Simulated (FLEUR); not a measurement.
# Hf (P6/mmm) in FLEUR: further runs, part 2 of 2

FLEUR MaX-R8.1 (later development tree). The steps go on from the part before.

## 3. Equation of state, LDA, 20.62 Å³/atom (volume scaled by 0.94)

File inp.xml:

```xml
<?xml version="1.0" encoding="UTF-8" standalone="no"?>
<fleurInput fleurInputVersion="0.39">
   <comment>
      Hf                                                                                                  
   </comment>
   <calculationSetup>
      <cutoffs Kmax="4.1" Gmax="12.7" GmaxXC="12.7" numbands="0"/>
      <scfLoop itmax="60" minDistance="0.00001" maxIterBroyd="15" imix="Anderson" alpha="0.05" precondParam="0.0" spinf="2.0" sdNocoIR="T"/>
      <coreElectrons ctail="T" frcor="F" kcrel="0" coretail_lmax="0"/>
      <xcFunctional name="vwn" relativisticCorrections="F"/>
      <magnetism jspins="1"/>
      <soc l_soc="F" theta="0.0" phi="0.0" spav="F"/>
      <expertModes spex="0" secvar="F"/>
      <geometryOptimization l_f="F" forcealpha="1.0" forcemix="BFGS" epsdisp="0.00001" epsforce="0.00001"/>
      <ldaU l_linMix="F" mixParam="0.05" spinf="1.0"/>
   </calculationSetup>
   <cell>
      <bzIntegration valenceElectrons="78.0" mode="hist" fermiSmearingEnergy="0.00183747">
         <kPointListSelection listName="default-1"/>
         <!-- k-points included here -->
         <xi:include xmlns:xi="http://www.w3.org/2001/XInclude" href="kpts.xml"> </xi:include>
      </bzIntegration>
      <!-- symmetry operations included here -->
      <xi:include xmlns:xi="http://www.w3.org/2001/XInclude" href="sym.xml"> </xi:include>
      <bulkLattice scale="0.9795861087">
         <bravaisMatrix>
            <row-1>    9.3774437781712052     0.0000000000000000     0.0000000000000000</row-1>
            <row-2>   -4.6887218890856026     8.1211045343544512     0.0000000000000000</row-2>
            <row-3>    0.0000000000000000     0.0000000000000000     5.8321337094080379</row-3>
         </bravaisMatrix>
      </bulkLattice>
   </cell>
   <atomSpecies>
      <species name="Hafnium (Hf)" element="Hf" atomicNumber="72">
         <mtSphere radius="2.43" gridPoints="829" logIncrement="0.016"/>
         <atomicCutoffs lmax="10" lnonsphr="10"/>
         <electronConfig flipSpins="F">
            <coreConfig>(1s1/2) (2s1/2) (2p1/2) (2p3/2) (3s1/2) (3p1/2) (3p3/2) (4s1/2) (3d3/2) (3d5/2) (4p1/2) (4p3/2) (4d3/2) (4d5/2)</coreConfig>
            <valenceConfig>(5s1/2) (5p1/2) (5p3/2) (6s1/2) (4f5/2) (4f7/2) (5d3/2) (5d5/2)</valenceConfig>
            <stateOccupation state="(5d3/2)" spinUp="0.400000" spinDown="0.400000"/>
            <stateOccupation state="(5d5/2)" spinUp="0.600000" spinDown="0.600000"/>
         </electronConfig>
         <energyParameters s="6" p="6" d="5" f="4"/>
         <lo type="SCLO" l="0" n="5" eDeriv="0"/>
         <lo type="SCLO" l="1" n="5" eDeriv="0"/>
         <lo type="SCLO" l="2" n="5" eDeriv="2"/>
         <lo type="SCLO" l="3" n="4" eDeriv="2"/>
      </species>
   </atomSpecies>
   <atomGroups>
      <atomGroup species="Hafnium (Hf)">
         <relPos label="                   1">.0000000000 .0000000000 .0000000000</relPos>
         <force calculate="T" relaxXYZ="TTT"/>
      </atomGroup>
      <atomGroup species="Hafnium (Hf)">
         <relPos label="                   2">1.000/3.000 -1.000/3.000 1.000/2.000</relPos>
         <relPos label="                   3">-1.000/3.000 1.000/3.000 1.000/2.000</relPos>
         <force calculate="T" relaxXYZ="TTT"/>
      </atomGroup>
   </atomGroups>
   <output dos="F" band="F" slice="F">
      <checks vchk="F" cdinf="F"/>
      <bandDOS minEnergy="-.5*Htr" maxEnergy="0.5*Htr" sigma="0.015" storeEVData="T"/>
      <vacuumDOS vacdos="F" integ="F" star="F" nstars="0" locx1="0.0" locy1="0.0" locx2="0.0" locy2="0.0" nstm="0" tworkf="0.0"/>
      <unfoldingBand unfoldBand="F" supercellX="1" supercellY="1" supercellZ="1"/>
      <plotting iplot="0" polar="F">
         <plot TwoD="T" vec1="  1.0  0.0  0.0" vec2="  0.0  1.0  0.0" vec3="  0.0  0.0  1.0" zero="  0.0  0.0  0.0" file="plot"/>
      </plotting>
      <chargeDensitySlicing numkpt="0" minEigenval="0.0" maxEigenval="0.0" nnne="0" pallst="F"/>
      <specialOutput eonly="F"/>
      <moessbauerParams electricFieldGradient="T" isomerShift="T" coreHyperfine="T" valenceHyperfine="T"/>
      <magneticCircularDichroism mcd="F" energyLo="-10.0" energyUp="0.0"/>
   </output>
  <!-- We include the file relax.xml here to enable relaxations (see documentation) -->
  <xi:include xmlns:xi="http://www.w3.org/2001/XInclude" href="relax.xml"> <xi:fallback/> </xi:include>
</fleurInput>
```

Potentials or basis: all-electron, FLAPW.

On the command line:

```sh
$ inpgen -f crystal.txt -profile fastHighL
$ # inp.xml edited to the form shown
$ fleur_MPI
```

The log of the run:

```text
Welcome to FLEUR        (www.flapw.de)
      MaX-Release 8.1          (www.max-centre.eu)

 ========== k-point set info ==========
 Selected k-point list: default-1
 k-point list type: mesh
 6 x 6 x 9
 Number of k points: 35

 ------------Calculation Setup---------------------------
 Number of MPI-tasks      :            1
 Number of PE/node        :            1
 Number of OMP-threads    :            1
 Most efficient MPI parallelization for:
           1           5           7          35
 Additional eigenvalue parallelization possible
 Number of basis functions:          579
 Approximate size of matrices (H+S) per k-point:         0.005 GB
 --------------------------------------------------------
 Iteration:     1   Distance:       9.84397140 me/bohr^3
 Iteration:     2   Distance:       8.80632183 me/bohr^3
 Iteration:     3   Distance:       4.91761163 me/bohr^3
 Iteration:     4   Distance:       2.28483188 me/bohr^3
 Iteration:     5   Distance:       2.20654480 me/bohr^3
 Iteration:     6   Distance:       0.87011283 me/bohr^3
 Iteration:     7   Distance:       0.33414896 me/bohr^3
 Iteration:     8   Distance:       0.12539439 me/bohr^3
 Iteration:     9   Distance:       0.05238116 me/bohr^3
 Iteration:    10   Distance:       0.05101920 me/bohr^3
 Iteration:    11   Distance:       0.01131680 me/bohr^3
 Iteration:    12   Distance:       0.00356944 me/bohr^3
 Iteration:    13   Distance:       0.00512729 me/bohr^3
 Iteration:    14   Distance:       0.00023549 me/bohr^3
 Iteration:    15   Distance:       0.00022812 me/bohr^3
 Iteration:    16   Distance:       0.00019248 me/bohr^3
 Iteration:    17   Distance:       0.00013262 me/bohr^3
 Iteration:    18   Distance:       0.00007151 me/bohr^3
 Iteration:    19   Distance:       0.00002015 me/bohr^3
 Iteration:    20   Distance:       0.00000317 me/bohr^3

 ********************************************************************
 Run finished successfully
 Stop message:
   all done
 ********************************************************************
```

out.xml (last iteration):

```text
<iteration numberForCurrentRun="   20" overallNumber="   20">
         <energyParameters units="Htr">
            <atomicEP atomType="1" spin="1" branch="6s" branchLowest="-1.77" branchHighest="2.52" value="0.2742183283"/>
            <atomicEP atomType="1" spin="1" branch="6p" branchLowest="-0.52" branchHighest="3.50" value="0.4045816527"/>
            <atomicEP atomType="1" spin="1" branch="5d" branchLowest="-6.91" branchHighest="1.12" value="0.4329516889"/>
            <atomicEP atomType="1" spin="1" branch="4f" branchLowest="-9.99" branchHighest="0.04" value="0.0590219939"/>
[... 165 lines left out ...]
            </atomTypeDependentContributions>
            <tkbTimesEntropy value="0.0008729873"/>
            <freeEnergy value="-45266.5438323565"/>
            <extrapolationTo0K value="-45266.5433958628"/>
         </totalEnergy>
         <densityConvergence units="me/bohr^3">
            <chargeDensity spin="1" distance="0.0000031679"/>
         </densityConvergence>
      </iteration>
```

Wall time 1.8 min (1 thread of Arm Neoverse V1, shared host); peak memory 0.09 GiB.

What came out:

| Item | Value |
| --- | --- |
| Free energy | -1231765.4082 eV |
| Band gap on the k mesh | none (metal or under the smearing width) |
| Valence electrons inside the program's atomic spheres | Hf 23.51, 23.68 (radii Hf 2.43 bohr) |

## 4. Equation of state, LDA, 21.06 Å³/atom (volume scaled by 0.96)

Edit inp.xml of step 3 so:

```diff
@@ -24,3 +24,3 @@
       <xi:include xmlns:xi="http://www.w3.org/2001/XInclude" href="sym.xml"> </xi:include>
-      <bulkLattice scale="0.9795861087">
+      <bulkLattice scale="0.9864848297">
          <bravaisMatrix>
```

On the command line:

```sh
$ inpgen -f crystal.txt -profile fastHighL
$ # inp.xml edited to the form shown
$ fleur_MPI
```

Run time: 1.8 min. Hardware: 1 thread of Arm Neoverse V1, shared host; peak memory 0.09 GiB.

It converged, with:

| Quantity | Value |
| --- | --- |
| Free energy | -1231765.3981 eV |
| Band gap on the k mesh | none (metal or under the smearing width) |
| Valence electrons inside the program's atomic spheres | Hf 23.48, 23.65 (radii Hf 2.43 bohr) |

## 5. Equation of state, LDA, 21.94 Å³/atom

Edit inp.xml of step 4 so:

```diff
@@ -24,3 +24,3 @@
       <xi:include xmlns:xi="http://www.w3.org/2001/XInclude" href="sym.xml"> </xi:include>
-      <bulkLattice scale="0.9864848297">
+      <bulkLattice scale="1.0000000000">
          <bravaisMatrix>
```

On the command line:

```sh
$ inpgen -f crystal.txt -profile fastHighL
$ # inp.xml edited to the form shown
$ fleur_MPI
```

It took 1.9 min on 1 thread of Arm Neoverse V1, shared host; peak memory 0.09 GiB.

The run converged. Its results:

```
Free energy                                           : -1231765.3203 eV
Band gap on the k mesh                                : none (metal or under the smearing width)
Valence electrons inside the program's atomic spheres : Hf 23.43, 23.60 (radii Hf 2.43 bohr)
```

## 6. Equation of state, LDA, 22.82 Å³/atom (volume scaled by 1.04)

Edit inp.xml of step 5 so:

```diff
@@ -24,3 +24,3 @@
       <xi:include xmlns:xi="http://www.w3.org/2001/XInclude" href="sym.xml"> </xi:include>
-      <bulkLattice scale="1.0000000000">
+      <bulkLattice scale="1.0131594038">
          <bravaisMatrix>
```

Potentials or basis: all-electron, FLAPW.

On the command line:

```sh
$ inpgen -f crystal.txt -profile fastHighL
$ # inp.xml edited to the form shown
$ fleur_MPI
```

Wall time 2 min (1 thread of Arm Neoverse V1, shared host); peak memory 0.09 GiB.

Results (log left out):

| Property | Result |
| --- | --- |
| Free energy | -1231765.1792 eV |
| Band gap on the k mesh | none (metal or under the smearing width) |
| Valence electrons inside the program's atomic spheres | Hf 23.39, 23.55 (radii Hf 2.43 bohr) |

## 7. Equation of state, LDA, 23.25 Å³/atom (volume scaled by 1.06)

Edit inp.xml of step 6 so:

```diff
@@ -24,3 +24,3 @@
       <xi:include xmlns:xi="http://www.w3.org/2001/XInclude" href="sym.xml"> </xi:include>
-      <bulkLattice scale="1.0131594038">
+      <bulkLattice scale="1.0196128224">
          <bravaisMatrix>
```

On the command line:

```sh
$ inpgen -f crystal.txt -profile fastHighL
$ # inp.xml edited to the form shown
$ fleur_MPI
```

Wall time 2.2 min (1 thread of Arm Neoverse V1, shared host); peak memory 0.09 GiB.

The run converged. Its results:

```yaml
Free_energy: -1231765.0878 eV
Band_gap_on_the_k_mesh: none (metal or under the smearing width)
Valence_electrons_inside_the_program's_atomic_spheres: Hf 23.37, 23.53 (radii Hf 2.43 bohr)
```

## 8. Equation of state, LDA

This step only gathers the single runs of the series.

What came out:

```
Equilibrium volume                        : 20.62 Å³/atom (rough: see the caveat)
Bulk modulus at fixed shape and positions : 123 GPa (rough)
```

Energy against volume, from the lowest point:
```csv
volume (Å³/atom),energy (meV/atom)
20.622,0.00
21.061,3.39
21.939,29.30
22.816,76.33
23.255,106.80
```

Caveat: the minimum lies near or beyond the end of the volumes run; the cell was scaled at fixed shape and fractional positions, which overstates the stiffness of a crystal with free parameters, most of all of layers and chains.
